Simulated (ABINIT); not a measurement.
SnAs:

```
Sn As
1.0
     0.00000    2.84050    2.84050
     2.84050    0.00000    2.84050
     2.84050    2.84050    0.00000
Sn As
1 1
Direct
  0.00000 0.00000 0.00000
  0.50000 0.50000 0.50000
```

Base run:

```yaml
Program: ABINIT 10.8.3 (patched build)
Functional: BLYP
Potentials_or_basis: JTH PAW PBE v2.0
Cutoff: 599 eV
k_mesh: 8 × 8 × 8
Occupations: fermi-dirac, width 0.05 eV
Spin: no spin polarisation
```

Its results: band gap on the k mesh none (metal or under the smearing width); pressure 10.2 GPa.

Problem. After a change of settings the same cell gave: band gap on the k mesh none (metal or under the smearing width); pressure 1.8 GPa. Which change was it?
A. functional from BLYP to WC
B. functional from BLYP to RPBE
C. functional from BLYP to HCTH407
D. functional from BLYP to SOGGA

Solution. A.

WC binds more tightly than BLYP, so the same cell stands under less pressure.

Caveats: the PAW data sets were made with another functional, which shifts forces and pressure a little; spin-orbit coupling is left out, which moves the levels of the heavy elements.

Runs at the PBE level aren't shown here.

Timing: 8 timed runs behind this (inputs of 2 atoms) took 96 s to 9.2 min of wall time each (median 2 min), on one thread of Arm Neoverse V2. Of these: WC band structure, 96 s; WC band structure with spin-orbit coupling, 7.7 min. The times give a sense of scale, and aren't a controlled comparison. The hosts were shared with other jobs.
